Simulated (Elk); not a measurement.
## TmZn: near-edge spectrum at the Zn L3 edge

```
CELL_PARAMETERS angstrom
3.51400 0.00000 0.00000
0.00000 3.51400 0.00000
0.00000 0.00000 3.51400
ATOMIC_POSITIONS crystal
Tm 0.00000 0.00000 0.00000
Zn 0.50000 0.50000 0.50000
```

Atoms are numbered in the order listed.

The cell is COD entry 1539463, as deposited and not checked against the literature; nothing was relaxed.

Semilocal functionals without a Hubbard term describe localised f shells poorly; where the shell is localised, the real material differs.

Runs of this kind can end on a higher state of the open shell or of the magnetic order, so this needn't be the ground state of the method.

Theory: DFT, PBE, all-electron APW+lo, Dirac cores, scalar-relativistic bands with second-variational spin-orbit coupling (Elk 11.2.3 with local patches).

The runs use a Γ-centred 9×9×9 k mesh, Fermi–Dirac smearing of 0.272 eV, R·Kmax = 8 on the mean sphere radius, lmax = 10, spin-polarised from start moments Tm1 up, magnetisation along z, ending with a spin moment of 0.75 μB in the cell; no run of a second program bears this one out, and levels, gaps and moments can depend on Elk's basis and start; Elk's second-variational spin–orbit coupling lacks p1/2 local orbitals, so p splittings of heavy atoms come out low, by 10 to 20 %.

The Zn 2p shell is put among the bands by a local orbital, and Im ε is summed over dipole transitions between independent particles: no core hole and no many-body shifts, Lorentzian width 0.27 eV, then smoothed by a Gaussian of σ = 0.45 eV. The mean is that of the xx, yy and zz components. Energies count from the threshold (the core level to the lowest empty state), 993 eV on the Kohn–Sham scale; measured edges lie higher. Transitions from the deeper spin–orbit partner start 23.5 eV higher and lie outside the range shown. Heights depend on the basis, and the smearing of the occupations adds weight just under the threshold. Peak positions grow less certain, by 1 to 2 eV, past some 12 eV over an onset, and fine ripples come from the finite k mesh.

Intensity scaled to 100 at the maximum of the mean:

| E − threshold (eV) | mean |
| --- | --- |
| -1.4 | 6 |
| -0.5 | 19 |
| 0.3 | 47 |
| 1.2 | 59 |
| 2.0 | 68 |
| 2.9 | 70 |
| 3.7 | 86 |
| 4.6 | 87 |
| 5.4 | 58 |
| 6.3 | 42 |
| 7.1 | 48 |
| 8.0 | 59 |
| 8.8 | 75 |
| 9.7 | 86 |
| 10.5 | 86 |
| 11.4 | 87 |
| 12.3 | 95 |
| 13.1 | 84 |
| 14.0 | 90 |
| 14.8 | 97 |
| 15.7 | 96 |
| 16.5 | 82 |
| 17.4 | 83 |

List the distinct peaks of the mean spectrum (prominence of 5 units or more within this range), on the full energy grid.

4.2 eV (92), 12.0 eV (95), 15.2 eV (100).

Time and hardware: the Elk run behind this (2 atoms in its input) took 27 min on one thread (processor not recorded).
